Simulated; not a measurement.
## MgH₁₂SO₉: a run for the field gradients

```yaml
crystal:
  lattice:
    - [4.4013475781, 2.541119209, 3.0184058147]
    - [-4.4013475781, 2.541119209, 3.0184058147]
    - [0.0, -5.082238418, 3.0184058147]
  atoms:
    - { symbol: Mg, position: [0.0, 0.0, 0.0] }
    - { symbol: H, position: [0.8089, 0.632, 0.1976] }
    - { symbol: H, position: [0.1976, 0.8089, 0.632] }
    - { symbol: H, position: [0.632, 0.1976, 0.8089] }
    - { symbol: H, position: [0.7257, 0.5964, 0.9337] }
    - { symbol: H, position: [0.9337, 0.7257, 0.5964] }
    - { symbol: H, position: [0.5964, 0.9337, 0.7257] }
    - { symbol: H, position: [0.0588, 0.455, 0.9754] }
    - { symbol: H, position: [0.9754, 0.0588, 0.455] }
    - { symbol: H, position: [0.455, 0.9754, 0.0588] }
    - { symbol: H, position: [0.2683, 0.3659, 0.8602] }
    - { symbol: H, position: [0.8602, 0.2683, 0.3659] }
    - { symbol: H, position: [0.3659, 0.8602, 0.2683] }
    - { symbol: S, position: [0.49719, 0.49719, 0.49719] }
    - { symbol: O, position: [0.74511, 0.51727, 0.44071] }
    - { symbol: O, position: [0.44071, 0.74511, 0.51727] }
    - { symbol: O, position: [0.51727, 0.44071, 0.74511] }
    - { symbol: O, position: [0.85512, 0.67025, 0.04913] }
    - { symbol: O, position: [0.04913, 0.85512, 0.67025] }
    - { symbol: O, position: [0.67025, 0.04913, 0.85512] }
    - { symbol: O, position: [0.1232, 0.31789, 0.92359] }
    - { symbol: O, position: [0.92359, 0.1232, 0.31789] }
    - { symbol: O, position: [0.31789, 0.92359, 0.1232] }
kpoints:
  mp_grid: { grid: [4, 4, 4] }
scf:
  occupations: { method: fermi_dirac, width: 0.02 }
hamiltonian:
  xc: pbe
  pseudopotentials: { kind: nc }
output:
  forces: true
  stress: true
  populations: true
  efg:
    quadrupole_moments_barn: { Mg: 0.1994, H: 0.00285783, S: -0.0694, O: -0.02558 }
    contact_densities: true
total_charge: 1
```

```sh
dft run input.yaml --threads 1 --pin off --max-ram 2560MiB --backend cpu --events-out ev --progress --plain --runs-dir out
```

**Question.** Does this calculation finish, and if not, why?

**Answer.** The program refused the input. The program says:

```
Error: output.efg without hamiltonian.pseudopotentials.kind: paw|paw_fr|all_electron or hamiltonian.pseudopotentials.kind: all_electron — the all-electron EFG reconstruction needs the PAW one-centre densities; drop the efg request, or set kind: paw (paw_fr under spin-orbit coupling) (under a functional that reads the kinetic-energy density, kind: paw is refused in some combinations and carries risks of its own in the rest: see hamiltonian.xc for the refusals and hamiltonian.pseudopotentials.kind for the risks, both in the input reference; kind: paw is refused beside gw.static_remainder)
```

Against a sound input the change was `total_charge`: not typed → 1; `hamiltonian.pseudopotentials`: {kind: paw} → {kind: nc}. The message points to `hamiltonian.pseudopotentials`.

With the sound settings the run converges and gives V_zz (10²¹ V/m²) Mg -0.046 (η 0.00), H2 3.19 (η 0.12), H5 2.95 (η 0.14), H8 3.99 (η 0.13), H11 2.95 (η 0.15), S -21.3 (η 0.00), among others; a site carries the number of its first atom in the input. The largest force is 1.4 eV/Å, so the atoms aren't at the calculated equilibrium and relaxing them would move these values. The lattice is static: at room temperature water may turn and average the couplings of its hydrogen.
